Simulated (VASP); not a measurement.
# SbPt (P6_3/mmc) in VASP: reference runs

Reference runs on SbPt: the cell as given and a disturbed copy, then over a range of volumes.

Everything below comes from runs of VASP 6.6.1. Logs are shortened: lines on timing, memory, paths and dates and some standing lists are left out, and cuts for length are marked.

### Step 1. The crystal as given

The structure is hexagonal, space group P6_3/mmc (No. 194). The conventional cell has a = 4.120 Å, b = 4.120 Å, c = 5.470 Å, α = 90.00°, β = 90.00°, γ = 120.00°. Pt (site symmetry -3m) is surrounded by 2 Pt at 2.73 Å and 6 Sb at 2.74 Å. Around Sb (site symmetry -6m2) lie 6 Pt at 2.74 Å.

### Step 2. Single point, PBE

File INCAR:

```
SYSTEM = SbPt
PREC = Accurate
ENCUT = 520
EDIFF = 1E-7
ISMEAR = -1
SIGMA = 0.05
LREAL = .FALSE.
LASPH = .TRUE.
NELM = 60
ALGO = Normal
ISIF = 2
LWAVE = .FALSE.
LCHARG = .FALSE.
GGA = PE
NBANDS = 23
```

File KPOINTS:

```
Automatic mesh
0
G
  8 8 5
  0 0 0
```

File POSCAR:

```
SbPt
1.0
    4.1200000000      0.0000000000      0.0000000000
   -2.0600000000      3.5680246636      0.0000000000
    0.0000000000      0.0000000000      5.4700000000
Pt Sb
2 2
Direct
    0.0000000000      0.0000000000      0.5000000000
    0.0000000000      0.0000000000      0.0000000000
    0.6666666667      0.3333333333      0.7500000000
    0.3333333333      0.6666666667      0.2500000000
```

Potentials or basis: VASP PAW PBE potentials, release 64 (Pt, Sb).

The run is started by

```
$ cat potpaw_PBE.64/Pt/POTCAR potpaw_PBE.64/Sb/POTCAR > POTCAR
$ mpirun -np 1 vasp_std > vasp.out
```

OUTCAR:

```text
SYSTEM = SbPt
   PREC = Accurate
   ENCUT = 520
   EDIFF = 1E-7
   ISMEAR = -1
   LREAL = .FALSE.
   LASPH = .TRUE.
   NELM = 60
   ISIF = 2
   GGA = PE

 ion  position               nearest neighbor table
   1  0.000  0.000  0.500-   2 2.73   2 2.73   4 2.74   3 2.74   3 2.74   4 2.74   3 2.74   4 2.74

   2  0.000  0.000  0.000-   1 2.73   1 2.73   4 2.74   3 2.74   3 2.74   4 2.74   3 2.74   4 2.74

   3  0.667  0.333  0.750-   1 2.74   2 2.74   1 2.74   2 2.74   1 2.74   2 2.74   4 3.62   4 3.62
                             4 3.62   4 3.62   4 3.62   4 3.62
   4  0.333  0.667  0.250-   1 2.74   2 2.74   1 2.74   2 2.74   1 2.74   2 2.74   3 3.62   3 3.62
                             3 3.62   3 3.62   3 3.62   3 3.62

  LATTYP: Found a hexagonal cell.
 ALAT       =     4.1200000000
 C/A-ratio  =     1.3276699029

  Lattice vectors:

 A1 = (   4.1200000000,   0.0000000000,   0.0000000000)
 A2 = (  -2.0600000000,   3.5680246636,   0.0000000000)
 A3 = (   0.0000000000,   0.0000000000,   5.4700000000)

Analysis of symmetry for initial positions (statically):
=====================================================================
 Subroutine PRICEL returns:
 Original cell was already a primitive cell.

 Routine SETGRP: Setting up the symmetry group for a
 hexagonal supercell.

 Subroutine GETGRP returns: Found 24 space group operations
 (whereof 12 operations were pure point group operations)
 out of a pool of 24 trial point group operations.

The static configuration has the point symmetry D_3d.
 The point group associated with its full space group is D_6h.

Analysis of symmetry for dynamics (positions and initial velocities):
=====================================================================
 Subroutine PRICEL returns:
 Original cell was already a primitive cell.

 Routine SETGRP: Setting up the symmetry group for a
 hexagonal supercell.

 Subroutine GETGRP returns: Found 24 space group operations
 (whereof 12 operations were pure point group operations)
 out of a pool of 24 trial point group operations.

The dynamic configuration has the point symmetry D_3d.
 The point group associated with its full space group is D_6h.

 Subroutine INISYM returns: Found 24 space group operations
 (whereof 12 operations are pure point group operations),
 and found     1 'primitive' translations

----------------------------------------------------------------------------------------

                                     Primitive cell

  volume of cell :      80.4104

  direct lattice vectors                    reciprocal lattice vectors
     4.120000000  0.000000000  0.000000000     0.242718447  0.140133560  0.000000000
    -2.060000000  3.568024664  0.000000000     0.000000000  0.280267121  0.000000000
     0.000000000  0.000000000  5.470000000     0.000000000  0.000000000  0.182815356

  length of vectors
     4.120000000  4.120000000  5.470000000     0.280267121  0.280267121  0.182815356

  position of ions in fractional coordinates (direct lattice)
     0.000000000  0.000000000  0.500000000
     0.000000000  0.000000000  0.000000000
     0.666666667  0.333333333  0.750000000
     0.333333333  0.666666667  0.250000000

  ion indices of the primitive-cell ions
   primitive index   ion index
                 1           1
                 2           2
                 3           3
                 4           4

----------------------------------------------------------------------------------------

 KPOINTS: Automatic mesh

Automatic generation of k-mesh.
 Grid dimensions read from file:
 generate k-points for:    8    8    5

 Generating k-lattice:

  Cartesian coordinates                     Fractional coordinates (reciprocal lattice)
     0.030339806  0.017516695  0.000000000     0.125000000  0.000000000  0.000000000
     0.000000000  0.035033390  0.000000000     0.000000000  0.125000000  0.000000000
     0.000000000  0.000000000  0.036563071     0.000000000  0.000000000  0.200000000

  Length of vectors
     0.035033390  0.035033390  0.036563071

  Shift w.r.t. Gamma in fractional coordinates (k-lattice)
     0.000000000  0.000000000  0.000000000

 Subroutine IBZKPT returns following result:
 ===========================================

 Found     30 irreducible k-points:

 Following reciprocal coordinates:
            Coordinates               Weight
  0.000000  0.000000  0.000000      1.000000
  0.125000  0.000000  0.000000      6.000000
  0.250000  0.000000  0.000000      6.000000
  0.375000  0.000000  0.000000      6.000000
  0.500000  0.000000  0.000000      3.000000
  0.125000  0.125000  0.000000      6.000000
[... 22 lines left out ...]
  0.250000  0.250000  0.400000     12.000000
  0.375000  0.250000  0.400000     12.000000
   k-points           NKPTS =     30   k-points in BZ     NKDIM =     30   number of bands    NBANDS=     23
   number of dos      NEDOS =    301   number of ions     NIONS =      4
   total plane-waves  NPLWV =  43008
   dimension x,y,z NGX =    32 NGY =   32 NGZ =   42
   dimension x,y,z NGXF=    64 NGYF=   64 NGZF=   84
   ions per type =               2   2
   NGX,Y,Z   is equivalent  to a cutoff of  12.91, 12.91, 12.76 a.u.
   NGXF,Y,Z  is equivalent  to a cutoff of  25.82, 25.82, 25.53 a.u.
 SYSTEM =  SbPt
   PREC   = accura    normal or accurate (medium, high low for compatibility)
   ISTART =      0    job   : 0-new  1-cont  2-samecut
   ICHARG =      2    charge: 1-file 2-atom 10-const
   ISPIN  =      1    spin polarized calculation?
   LNONCOLLINEAR =      F non collinear calculations
   LSORBIT =      F    spin-orbit coupling
   LASPH  =      T    aspherical Exc in radial PAW
   ENCUT  =  520.0 eV  38.22 Ry    6.18 a.u.   7.66  7.66 10.17*2*pi/ulx,y,z
   NELM   =     60;   NELMIN=  2; NELMDL= -5     # of ELM steps
   EDIFF  = 0.1E-06   stopping-criterion for ELM
   LREAL  =      F    real-space projection
   EDIFFG = 0.1E-05   stopping-criterion for IOM
   NSW    =      0    number of steps for IOM
   IBRION =     -1    ionic relax: 0-MD 1-quasi-New 2-CG
   NFREE  =      0    steps in history (QN), initial steepest desc. (CG)
   ISIF   =      2    stress and relaxation
   ISYM   =      2    0-nonsym 1-usesym 2-fastsym
   POTIM  = 0.5000    time-step for ionic-motion
   TEBEG  =    0.0;   TEEND  =   0.0 temperature during run
   PSTRESS=    0.0 pullay stress
   NELECT =      30.0000    total number of electrons
   NUPDOWN=      -1.0000    fix difference up-down
   EMIN   =  10.00;   EMAX   =-10.00  energy-range for DOS
   EFERMI =   0.00;   METHOD = LEGACY
   ISMEAR =    -1;   SIGMA  =   0.05  broadening in eV -4-tet -1-fermi 0-gaus
   EFERMI_NEDOS =   21; number of points for ismear=-14 and -15
   IALGO  =     38    algorithm
   IMIX   =      4    mixing-type and parameters
     AMIX     =   0.40;   BMIX     =  1.00
     AMIX_MAG =   1.60;   BMIX_MAG =  1.00
  volume/ion in A,a.u.               =      20.10       135.66
  Fermi-wavevector in a.u.,A,eV,Ry     =   1.178540  2.227118 18.897912  1.388957
  Thomas-Fermi vector in A             =   2.314867
   LORBIT       =      0    0 simple, 1 ext, 2 COOP (PROOUT), +10 PAW based schemes
   GGA     = PE    functional components
   LHFCALC =     F    Hartree Fock is set to
   AEXX    =    0.0000 exact exchange contribution
   IVDW    =     0    specifies the selected vdW correction
   LEPSILON=     F    determine dielectric tensor
   LRPA    =     F    only Hartree local field effects (RPA)
 non-spin polarized calculation
  energy-cutoff  :      520.00
  volume of cell :       80.41
 maximum number of plane-waves:      2211
 NGX is ok and might be reduce to    32
   NGX = 15   NGY = 15   NGZ = 21

 number of electron      29.9999998 magnetization

 Free energy of the ion-electron system (eV)
  ---------------------------------------------------
  ext. energy  EPLUGINS =         0.00000000
  ---------------------------------------------------
  free energy    TOTEN  =       -21.97520271 eV

  energy without entropy =      -21.95196922  energy(sigma->0) =      -21.96358596

 E-fermi :  10.3352     XC(G=0): -11.4961

 val. band max:       10.3059048859   @ k =   0.3750   0.1250   0.4000
 cond. band min:      10.3362300559   @ k =   0.3750   0.0000   0.2000
 fundamental gap:      0.0303251701
 Fermi energy:        10.3351679275

 k-point     1 :       0.0000    0.0000    0.0000
  band No.  band energies     occupation
      1      -2.6942      2.00000
      2       1.2875      2.00000
      3       3.2093      2.00000
      4       4.2352      2.00000
      5       4.2352      2.00000
      6       4.3433      2.00000
[... 15 lines left out ...]
     22      15.6289      0.00000
     23      18.3082      0.00000

 k-point     2 :       0.1250    0.0000    0.0000
  band No.  band energies     occupation
      1      -2.5006      2.00000
      2       1.0840      2.00000
      3       3.4401      2.00000
      4       4.2835      2.00000
      5       4.2968      2.00000
      6       4.5738      2.00000
[... 15 lines left out ...]
     22      16.4983      0.00000
     23      16.6259      0.00000

 k-point     3 :       0.2500    0.0000    0.0000
  band No.  band energies     occupation
      1      -1.9417      2.00000
      2       0.6811      2.00000
      3       4.0195      2.00000
      4       4.0917      2.00000
      5       4.3579      2.00000
      6       5.0249      2.00000
[... 15 lines left out ...]
     22      16.4679      0.00000
     23      17.0563      0.00000
[... 651 lines left out ...]
 k-point    29 :       0.2500    0.2500    0.4000
  band No.  band energies     occupation
      1      -0.2798      2.00000
      2       0.0040      2.00000
      3       3.6547      2.00000
      4       4.0546      2.00000
      5       4.6883      2.00000
      6       5.0196      2.00000
[... 15 lines left out ...]
     22      17.5355      0.00000
     23      18.4178      0.00000

 k-point    30 :       0.3750    0.2500    0.4000
  band No.  band energies     occupation
      1       0.0332      2.00000
      2       0.0396      2.00000
      3       3.5580      2.00000
      4       4.1718      2.00000
      5       4.4837      2.00000
      6       5.0153      2.00000
[... 15 lines left out ...]
     22      17.7300      0.00000
     23      18.5150      0.00000

------------------------ aborting loop because EDIFF is reached ----------------------------------------

  FORCE on cell =-STRESS in cart. coord.  units (eV):
  Direction    XX          YY          ZZ          XY          YZ          ZX
  --------------------------------------------------------------------------------------
  -------------------------------------------------------------------------------------
  Total        4.5721943      4.5721943      4.6734686      0.0000000      0.0000000     -0.0000000
  in kB       91.1009417     91.1009417     93.1188331      0.0000000      0.0000000     -0.0000000
  external PRESSURE =      91.7735721 kB  Pullay stress =       0.0000000 kB

 VOLUME and BASIS-vectors are now :
 -----------------------------------------------------------------------------
  energy-cutoff  :      520.00
  volume of cell :       80.41
      direct lattice vectors                 reciprocal lattice vectors
     4.120000000  0.000000000  0.000000000     0.242718447  0.140133560  0.000000000
    -2.060000000  3.568024664  0.000000000     0.000000000  0.280267121  0.000000000
     0.000000000  0.000000000  5.470000000     0.000000000  0.000000000  0.182815356

 POSITION                                       TOTAL-FORCE (eV/Angst)
 -----------------------------------------------------------------------------------
      0.00000      0.00000      2.73500         0.000000      0.000000      0.000000
      0.00000      0.00000      0.00000         0.000000      0.000000      0.000000
      2.06000      1.18934      4.10250         0.000000      0.000000      0.000000
     -0.00000      2.37868      1.36750        -0.000000      0.000000     -0.000000
 -----------------------------------------------------------------------------------
    total drift:                                0.000000     -0.000000      0.000000

  FREE ENERGIE OF THE ION-ELECTRON SYSTEM (eV)
  ---------------------------------------------------
  free  energy   TOTEN  =       -21.9752027075 eV

  energy  without entropy=      -21.9519692205  energy(sigma->0) =      -21.96358596
```

Wall time 84 s (1 thread of AMD EPYC 7R43 (Zen 3), shared host); peak memory 0.18 GiB.

What came out:

```
Free energy            : -21.9752 eV
Pressure               : 9.2 GPa
Band gap on the k mesh : none (metal or under the smearing width)
```

Spin-orbit coupling is left out, which matters for the levels of Pt, Sb.

### Step 3. Single point, PBE (atoms moved at random, drawn with an rms of 0.05 Å)

File INCAR:

```
SYSTEM = SbPt
PREC = Accurate ; ENCUT = 520
EDIFF = 1E-7 ; ISMEAR = -1
SIGMA = 0.05 ; LREAL = .FALSE.
LASPH = .TRUE. ; NELM = 80
ALGO = Normal ; ISIF = 2
LWAVE = .FALSE. ; LCHARG = .FALSE.
GGA = PE ; NBANDS = 23
```

KPOINTS is that of step 2.

File POSCAR:

```
SbPt
1.0
    4.1200000000      0.0000000000      0.0000000000
   -2.0600000000      3.5680246636      0.0000000000
    0.0000000000      0.0000000000      5.4700000000
Pt Sb
2 2
Direct
    0.0017480000      0.0040980000      0.4985630000
   -0.0093240000     -0.0014950000     -0.0040900000
    0.6546710000      0.3216060000      0.7476780000
    0.3315370000      0.6707050000      0.2442160000
```

Potentials or basis: VASP PAW PBE potentials, release 64 (Pt, Sb).

The run is started by

```
$ cat potpaw_PBE.64/Pt/POTCAR potpaw_PBE.64/Sb/POTCAR > POTCAR
$ mpirun -np 1 vasp_std > vasp.out
```

OUTCAR:

```text
SYSTEM = SbPt
   PREC = Accurate
   ENCUT = 520
   EDIFF = 1E-7
   ISMEAR = -1
   LREAL = .FALSE.
   LASPH = .TRUE.
   NELM = 80
   ISIF = 2
   GGA = PE

 ion  position               nearest neighbor table
   1  0.002  0.004  0.499-   3 2.70   2 2.72   3 2.74   4 2.74   2 2.75   4 2.76   4 2.77   3 2.79

   2  0.991  0.999  0.996-   3 2.72   4 2.72   1 2.72   3 2.73   4 2.75   1 2.75   4 2.76   3 2.77

   3  0.655  0.322  0.748-   1 2.70   2 2.72   2 2.73   1 2.74   2 2.77   1 2.79   4 3.57   4 3.60
                             4 3.62   4 3.63   4 3.65   4 3.66
   4  0.332  0.671  0.244-   2 2.72   1 2.74   2 2.75   1 2.76   2 2.76   1 2.77   3 3.57   3 3.60
[... 1270 lines left out ...]
  -------------------------------------------------------------------------------------
  Total        5.1008400      4.1526974      4.7406785      0.1010126     -0.0219094      0.0154375
  in kB      101.6342050     82.7424696     94.4579885      2.0126748     -0.4365443      0.3075922
  external PRESSURE =      92.9448877 kB  Pullay stress =       0.0000000 kB

 VOLUME and BASIS-vectors are now :
 -----------------------------------------------------------------------------
  energy-cutoff  :      520.00
  volume of cell :       80.41
      direct lattice vectors                 reciprocal lattice vectors
     4.120000000  0.000000000  0.000000000     0.242718447  0.140133560  0.000000000
    -2.060000000  3.568024664  0.000000000     0.000000000  0.280267121  0.000000000
     0.000000000  0.000000000  5.470000000     0.000000000  0.000000000  0.182815356

 POSITION                                       TOTAL-FORCE (eV/Angst)
 -----------------------------------------------------------------------------------
     -0.00124      0.01462      2.72714        -0.074855     -0.151600     -0.243875
      2.02466      3.56269      5.44763         0.044585     -0.099867      0.175489
      2.03474      1.14750      4.08980         0.069648      0.388690     -0.051031
     -0.01572      2.39309      1.33586        -0.039379     -0.137223      0.119417
 -----------------------------------------------------------------------------------
    total drift:                                0.000021     -0.000020      0.000012

  FREE ENERGIE OF THE ION-ELECTRON SYSTEM (eV)
  ---------------------------------------------------
  free  energy   TOTEN  =       -21.9613984284 eV

  energy  without entropy=      -21.9382529774  energy(sigma->0) =      -21.94982570
```

OSZICAR:

```text
N       E                     dE             d eps       ncg     rms          rms(c)
DAV:   1     0.166886273223E+03    0.16689E+03   -0.12593E+04  7484   0.114E+03
DAV:   2    -0.157193777807E+02   -0.18261E+03   -0.17029E+03  8787   0.230E+02
DAV:   3    -0.224137087329E+02   -0.66943E+01   -0.65503E+01  9073   0.465E+01
DAV:   4    -0.224862010438E+02   -0.72492E-01   -0.72436E-01  8174   0.532E+00
DAV:   5    -0.224872648938E+02   -0.10639E-02   -0.10638E-02  9259   0.684E-01    0.138E+01
DAV:   6    -0.220689315860E+02    0.41833E+00   -0.14554E+00  8243   0.940E+00    0.723E+00
DAV:   7    -0.219838205094E+02    0.85111E-01   -0.16957E-01  7676   0.314E+00    0.351E+00
DAV:   8    -0.219613948510E+02    0.22426E-01   -0.63746E-02  8677   0.189E+00    0.300E-01
DAV:   9    -0.219613445181E+02    0.50333E-04   -0.17451E-03  8425   0.257E-01    0.194E-01
DAV:  10    -0.219614030504E+02   -0.58532E-04   -0.73859E-04  8327   0.169E-01    0.461E-02
DAV:  11    -0.219613962253E+02    0.68251E-05   -0.38108E-05  9048   0.699E-02    0.262E-02
DAV:  12    -0.219613966281E+02   -0.40278E-06   -0.61250E-06  8376   0.181E-02    0.129E-02
DAV:  13    -0.219613985989E+02   -0.19708E-05   -0.40381E-06  8159   0.113E-02    0.320E-03
DAV:  14    -0.219613984120E+02    0.18689E-06   -0.26878E-07  8516   0.406E-03    0.763E-04
DAV:  15    -0.219613984284E+02   -0.16426E-07   -0.52931E-08  5591   0.160E-03
   1 F= -.21961398E+02 E0= -.21949826E+02  d E =-.231455E-01
```

Wall time 6.4 min (1 thread of AMD EPYC 7R43 (Zen 3), shared host); peak memory 0.36 GiB.

Results:

```yaml
Free_energy: -21.9614 eV
Pressure: 9.3 GPa
Largest_force: 0.398 eV/Å
Band_gap_on_the_k_mesh: none (metal or under the smearing width)
```

Forces on the atoms (eV/Å):
```
Pt  -0.075 -0.152 -0.244
Pt   0.045 -0.100  0.175
Sb   0.070  0.389 -0.051
Sb  -0.039 -0.137  0.119
```

Spin-orbit coupling is left out, which matters for the levels of Pt, Sb.

### Step 4. Equation of state, PBE, 18.90 Å³/atom (volume scaled by 0.94)

Edit INCAR of step 3 so:

```diff
@@ -4,3 +4,3 @@
 SIGMA = 0.05 ; LREAL = .FALSE.
-LASPH = .TRUE. ; NELM = 80
+LASPH = .TRUE. ; NELM = 100
 ALGO = Normal ; ISIF = 2
```

KPOINTS is that of step 3.

File POSCAR:

```
SbPt
1.0
    4.0358947679      0.0000000000      0.0000000000
   -2.0179473840      3.4951873960      0.0000000000
    0.0000000000      0.0000000000      5.3583360147
Pt Sb
2 2
Direct
    0.0000000000      0.0000000000      0.5000000000
    0.0000000000      0.0000000000      0.0000000000
    0.6666666667      0.3333333333      0.7500000000
    0.3333333333      0.6666666667      0.2500000000
```

The run is started by

```
$ cat potpaw_PBE.64/Pt/POTCAR potpaw_PBE.64/Sb/POTCAR > POTCAR
$ mpirun -np 1 vasp_std > vasp.out
```

Wall time 77 s (1 thread of AMD EPYC 7R43 (Zen 3), shared host); peak memory 0.16 GiB.

The run converged. Its results:

```
Free energy            : -21.5292 eV
Pressure               : 21.1 GPa
Band gap on the k mesh : none (metal or under the smearing width)
```

### Step 5. Equation of state, PBE, 19.30 Å³/atom (volume scaled by 0.96)

File INCAR:

```
SYSTEM = SbPt
PREC = Accurate
ENCUT = 520
EDIFF = 1E-7
ISMEAR = -1
SIGMA = 0.05
LREAL = .FALSE.
LASPH = .TRUE.
NELM = 100
ALGO = Normal
ISIF = 2
LWAVE = .FALSE.
LCHARG = .FALSE.
GGA = PE
NBANDS = 23
```

File KPOINTS:

```
regular mesh
0
G
  8 8 5
  0 0 0
```

File POSCAR:

```
SbPt
1.0
    4.0643174985      0.0000000000      0.0000000000
   -2.0321587492      3.5198022028      0.0000000000
    0.0000000000      0.0000000000      5.3960720186
Pt Sb
2 2
Direct
    0.0000000000      0.0000000000      0.5000000000
    0.0000000000      0.0000000000      0.0000000000
    0.6666666667      0.3333333333      0.7500000000
    0.3333333333      0.6666666667      0.2500000000
```

The run is started by

```
$ cat potpaw_PBE.64/Pt/POTCAR potpaw_PBE.64/Sb/POTCAR > POTCAR
$ mpirun -np 1 vasp_std > vasp.out
```

Run time: 94 s. Hardware: 1 thread of AMD EPYC 7R43 (Zen 3), shared host; peak memory 0.17 GiB.

It converged, with:

| Item | Value |
| --- | --- |
| Free energy | -21.7185 eV |
| Pressure | 16.6 GPa |
| Band gap on the k mesh | none (metal or under the smearing width) |

[end of part 1 of 2]
